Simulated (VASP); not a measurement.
Input of a VASP 6.6.1 run:

INCAR

```
ALGO = Normal
EDIFF = 1E-7
ENCUT = 520
GGA = PE
ISIF = 2
ISMEAR = 0
ISPIN = 2
LASPH = T
LCHARG = F
LMAXMIX = 4
LORBIT = 11
LREAL = F
LWAVE = F
MAGMOM = 3 0 0
NBANDS = 22
NELM = 150
PREC = Accurate
SIGMA = 0.1
```

KPOINTS

```
k-points
0
Gamma
  6 6 2
```

File POSCAR:

```
CoO2
1.0
    2.4118435599     -1.3875259353      0.0000000000
    2.4118435599      1.3875259353      0.0000000000
   -1.5885917933      0.0000000000      8.3478301002
Co O
1 2
Direct
    0.0000000000      0.0000000000      0.0000000000
    0.6299362400      0.6299362400      0.8878767600
    0.3700637600      0.3700637600      0.1121232400
```

Potentials or basis: VASP PAW PBE potentials, release 64 (Co, O).

Command:

```sh
$ cat potpaw_PBE.64/Co/POTCAR potpaw_PBE.64/O/POTCAR > POTCAR
$ mpirun -np 1 vasp_std > vasp.out
```

**Question.** Predict the band gap on the k mesh.

**Answer.** None (metal or under the smearing width).

**Question.** What does it give for the site moments?

**Answer.** Co +0.76; O +0.10 μB.

**Question.** Predict the largest force.

**Answer.** 0.315 eV/Å.

Stress tensor (GPa, compression positive):
```
 3.91  0.00 -0.03
 0.00  4.33  0.00
-0.03  0.00  1.55
```

Caveat: the k mesh is coarse (spacing up to 0.44 Å⁻¹), so the values aren't converged; a cell with one magnetic atom can't hold antiferromagnetic order, which such compounds often take; semilocal functionals often make such compounds metallic where correlation or magnetic order opens a gap, which also shifts bond lengths. With open d or f shells a metallic result of PBE can be an artefact of self-interaction; +U or a hybrid may open a gap.

Run time: the PBE single point behind this (3 atoms in its input) took 39 s (wall time) on one MPI rank of Intel Xeon 6975P-C (Granite Rapids). The host was shared, so the time is rough.
